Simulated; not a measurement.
# SnPt3 (Cmmm): further runs

Runs on SnPt3. Level: PBEsol. Tasks: single point.

All numbers are computed with an electronic-structure code; they aren't measurements. Logs are shortened: lines on timing, memory, paths and dates and some standing lists are left out, and cuts for length are marked.

### Step 1. The crystal as given

It takes space group Cmmm (No. 65, orthorhombic). The conventional cell has a = 5.544 Å, b = 5.770 Å, c = 4.000 Å, α = 90.00°, β = 90.00°, γ = 90.00°. Pt (site symmetry mmm) has 4 Sn at 2.77 to 2.88 Å and 8 Pt at 2.83 Å as nearest neighbours. Pt (site symmetry 2/m) is surrounded by 8 Pt at 2.77 to 2.88 Å and 4 Sn at 2.83 Å. Around Sn (site symmetry mmm) lie 12 Pt at 2.77 to 2.88 Å.

### Step 2. Single point, PBEsol, 15.99 Å³/atom

Input file input.yaml:

```yaml
crystal:
  lattice:
    - [4.0, -0.08, 0.0]
    - [-0.08, 4.0, 0.0]
    - [0.0, 0.0, 4.0]
  atoms:
    - { symbol: Pt, position: [0.5, 0.5, 0.0] }
    - { symbol: Pt, position: [0.5, 0.0, 0.5] }
    - { symbol: Pt, position: [0.0, 0.5, 0.5] }
    - { symbol: Sn, position: [0.0, 0.0, 0.0] }
hamiltonian:
  xc: pbesol
  pseudopotentials: { kind: paw }
kpoints:
  mp_grid: { grid: [6, 6, 6] }
scf:
  occupations: { method: fermi_dirac, width: 0.05 }
output:
  forces: true
  stress: true
  eigenvalues: true
```

Potentials or basis: built-in PAW.

Launch:

```console
> dft run input.yaml --threads 2 --pin off --max-ram 5632MiB --backend cpu --events-out ev --progress --plain --runs-dir out
```

The program printed:

```text
Warning: RAYON_NUM_THREADS=2 ignored (pool sized by the plan → 2); use --threads N
Engine: dft, x86_64-unknown-linux-gnu
Pseudopotentials: kind: paw
Pseudopotential: Pt, paw, valence charge 18, recommended cutoff 420 eV (normal), Pt.paw
Pseudopotential: Sn, paw, valence charge 14, recommended cutoff 420 eV (normal), Sn.paw
Functional definition: PBEsol
  exchange = pbesol_x
  correlation = pbesol_c
Crystal: 4 atoms, lattice volume = 63.974 Å³
Basis set: ecut = 420 eV, 1265 PW (Γ), exchange–correlation on 54×54×54 points (8 copies of the dense FFT grid, shifted against one another)
Bands: 41, of which v1, the nominal top of the filled ones, is band 34 counted from 1 (33 counted from 0)
Symmetry: 8 space group operations
Space group: Cmmm (ITA 65), of the structure as read, at distance tolerance 4.0e-5 Å
k-points: 52 of 216
Non-local potential: Pt, projectors of the file, l = 0: 3, l = 1: 2, l = 2: 2, l = 3: 1
Non-local potential: Sn, projectors of the file, l = 0: 2, l = 1: 2, l = 2: 2, l = 3: 2
PAW form: soft (Blöchl's): semilocal exchange-correlation on the pseudo side does not see the compensation charge
PAW frozen core: Pt, regenerated for the run's functional, and the local potential with it (the file was generated under x = pbe(κ = 0.804, μ = 0.2195149727645171), c = pbe(β = 0.06672455060314922))
PAW frozen core: Sn, regenerated for the run's functional, and the local potential with it (the file was generated under x = pbe(κ = 0.804, μ = 0.2195149727645171), c = pbe(β = 0.06672455060314922))
PAW one-centre angular grid: Pt, 590 points (default); XC on 64 Gauss nodes
PAW one-centre angular grid: Sn, 590 points (default); XC on 64 Gauss nodes
Initial density: superposition of atomic densities (neutral atoms: chi_scale 0, normalization atom), corrected by the library's trained network
Initial wavefunctions: pseudopotential atomic-orbital guess
Functional: x = pbesol(κ = 0.804, μ = 0.12345679012345678), c = pbesol(β = 0.046)
SCF iter   1: F=—  HF=-43102.796034 eV  |F-HF|=—  |Δ(HF+E_count)|=         —  Δρ=4.93e-3  dr2=9.51e-3  ethr=1.77e-3  ⟨swp⟩=6.4  Hψ=8165  notcnv=0
preconditioner: auto → Kerker (q_TF=auto, 2.756 Å⁻¹)  [metal: Δε(μ)=0.108 eV  Ē_g=12.813 eV  σ=0.050 eV  W_gap=0.47  n_scr=22 (ndim 8)  ℏωp=30.8 eV  f_vac=0.000  D(μ)=1.01/eV (n_scr^D=6)]
SCF iter   2: F=—  HF=-43102.794336 eV  |F-HF|=—  |Δ(HF+E_count)|=   1.70e-3  Δρ=2.59e-3  dr2=2.71e-3  ethr=1.40e-5  ⟨swp⟩=2.2  Hψ=3571  notcnv=0  defer=28
SCF iter   3: F=—  HF=-43102.793727 eV  |F-HF|=—  |Δ(HF+E_count)|=   6.09e-4  Δρ=4.80e-4  dr2=2.25e-4  ethr=3.99e-6  ⟨swp⟩=2.1  Hψ=3061  notcnv=0  defer=28
SCF iter   4: F=—  HF=-43102.793671 eV  |F-HF|=—  |Δ(HF+E_count)|=   5.67e-5  Δρ=1.28e-4  dr2=2.18e-5  ethr=3.31e-7  ⟨swp⟩=2.4  Hψ=2746  notcnv=0  defer=28
SCF iter   5: F=—  HF=-43102.793686 eV  |F-HF|=—  |Δ(HF+E_count)|=   1.53e-5  Δρ=3.50e-5  dr2=1.19e-6  ethr=3.21e-8  ⟨swp⟩=2.2  Hψ=2842  notcnv=0  defer=28
SCF iter   6: F=-43102.793685 eV  HF=-43102.793685 eV  |F-HF|=8.66e-9  |Δ(HF+E_count)|=   3.75e-7  Δρ=6.88e-6  dr2=2.73e-8  ethr=1.47e-10  ⟨swp⟩=7.0  Hψ=9717  notcnv=0
SCF 1 converged in 6 iterations: F = -43102.793685 eV  dr2 = 2.73e-8
SCF converged after 6 iterations
Free energy (F): -43102.793685 eV
Harris-Foulkes:  -43102.793685 eV  (|F-HF|=8.66e-9)
Internal energy: -43102.785481 eV  (E = F + TS)
E sigma→0 (E₀):  -43102.789583 eV
Entropy (-TS):   -0.008205 eV (-2.051 meV/atom)
Fermi energy:    21.664405 eV
--- Per-component energies (eV) ---
  E_band       = -429.298858
  E_kinetic    = 2109.340799
  E_local      = -5171.596580  (includes V_loc(G=0)·N_el)
  E_nonlocal   = 581.024859
  E_hartree    = 2147.806641
  E_xc         = -1161.844568
  E_vxc        = -1006.726121  (∫ρ·V_xc dr)
  E_paw        = -32020.304045  (= ΣΔE_a)
  E_vpaw       = -1236.948584  (= ΣTr[D̂ρ^β])
  E_aug_tail   = 0.000583  (compensation charges beyond the density's cutoff)
  E_ewald      = -9588.358953
  E_core_change = 1.145783  (= ΣΔE_core)
  E_smearing   = -0.008205  (= −TS)
  E_closure    = 0.000000  (closes the sum)
  Σ components = -43102.793685   (vs F -43102.793685, Δ=0.00e0)
--- Forces (eV/Å), atoms counted from 1 ---
  atom   1  Pt    -0.00000000    -0.00000000    -0.00000000
  atom   2  Pt     0.00000000    -0.00000000    -0.00000000
  atom   3  Pt    -0.00000000     0.00000000     0.00000000
  atom   4  Sn     0.00000000     0.00000000     0.00000000
  max |Σ_I F_I| component: 1.39e-28 eV/Å
--- Stress (GPa, compression-positive) ---
        1.838118       3.411374       0.000000
        3.411374       1.838118       0.000000
        0.000000       0.000000       1.055893
  P = ⅓ Tr σ = 1.5774 GPa (15.774 kbar)
--- Band table (eV; the first three rows and the last of 52) ---
  k-point 0: bands = ["-76.9324", "-76.9088", "-76.9037", "-31.2862", "-31.2669", "-31.2629", "-31.1325", "-31.1296", "-31.1293", "-30.9982", "-30.9965", "-30.9829", "-0.3461", "-0.3444", "-0.3326", "-0.3289", "-0.3238", "9.4837", "14.3567", "15.7478", "15.7797", "15.8015", "15.8762", "15.9278", "18.7501", "18.9120", "19.1178", "20.2065", "20.2646", "20.3288", "20.3400", "20.3406", "21.1407", "21.6978", "21.7179", "21.7412", "24.5427", "27.8205", "27.8653", "28.9196", "29.3022"]
  k-point 1: bands = ["-76.9308", "-76.9104", "-76.9037", "-31.2785", "-31.2520", "-31.2512", "-31.1354", "-31.1320", "-31.1299", "-31.0141", "-31.0068", "-30.9881", "-0.3402", "-0.3371", "-0.3284", "-0.3259", "-0.3201", "9.7963", "14.5365", "15.5030", "15.8895", "15.9351", "16.0145", "16.0493", "18.2410", "18.5096", "18.7316", "19.1636", "20.1939", "20.2644", "20.2941", "20.3139", "20.8644", "21.7230", "22.2773", "22.3086", "24.8067", "27.7960", "27.7982", "29.2451", "29.4577"]
  k-point 2: bands = ["-76.9265", "-76.9147", "-76.9037", "-31.2614", "-31.2231", "-31.2093", "-31.1544", "-31.1313", "-31.1304", "-31.0597", "-31.0259", "-30.9986", "-0.3318", "-0.3301", "-0.3199", "-0.3125", "-0.3092", "10.6763", "14.1004", "15.3754", "16.0342", "16.1006", "16.1827", "16.7708", "17.8486", "17.9706", "18.1702", "18.5102", "19.4624", "19.4700", "19.6603", "19.8543", "20.4838", "21.7081", "23.8807", "23.9668", "24.0029", "27.6533", "28.2898", "28.3107", "29.3354"]
  k-point 51: bands = ["-76.9200", "-76.9149", "-76.9098", "-31.3223", "-31.2789", "-31.2589", "-31.2575", "-31.0559", "-31.0393", "-31.0287", "-30.9848", "-30.9761", "-0.3497", "-0.3480", "-0.3403", "-0.2820", "-0.2810", "11.8772", "15.0309", "15.1458", "15.2600", "17.3798", "17.5588", "17.7519", "17.8959", "17.9953", "18.1135", "18.7460", "18.9198", "19.1296", "19.4673", "19.4922", "20.7683", "21.1015", "21.2552", "21.3938", "22.5198", "24.8853", "25.2112", "25.5763", "33.6766"]
```

Wall time 1.8 s (2 threads of Intel Xeon 6975P-C (Granite Rapids), shared host); peak memory 0.46 GiB.

Results:

```
Free energy            : -43102.7937 eV
Pressure               : 1.6 GPa
Band gap on the k mesh : none (metal or under the smearing width)
```

Caveat: the PAW data sets come from PBE, with cores solved anew for the run's functional, which leaves a small shift of forces and pressure.

### Step 3. Single point, PBEsol, 16.00 Å³/atom

Edit input.yaml of step 2 so:

```diff
@@ -2,4 +2,4 @@
   lattice:
-    - [4.0, -0.08, 0.0]
-    - [-0.08, 4.0, 0.0]
+    - [4.0, -0.04, 0.0]
+    - [-0.04, 4.0, 0.0]
     - [0.0, 0.0, 4.0]
```

Potentials or basis: built-in PAW.

Launch:

```console
> dft run input.yaml --threads 2 --pin off --max-ram 5632MiB --backend cpu --events-out ev --progress --plain --runs-dir out
```

Wall time 1.8 s (2 threads of Intel Xeon 6975P-C (Granite Rapids), shared host); peak memory 0.46 GiB.

The run converged. Its results:

```yaml
Free_energy: -43102.8141 eV
Pressure: 1.3 GPa
Band_gap_on_the_k_mesh: none (metal or under the smearing width)
```

Caveat: the PAW data sets come from PBE, with cores solved anew for the run's functional, which leaves a small shift of forces and pressure.
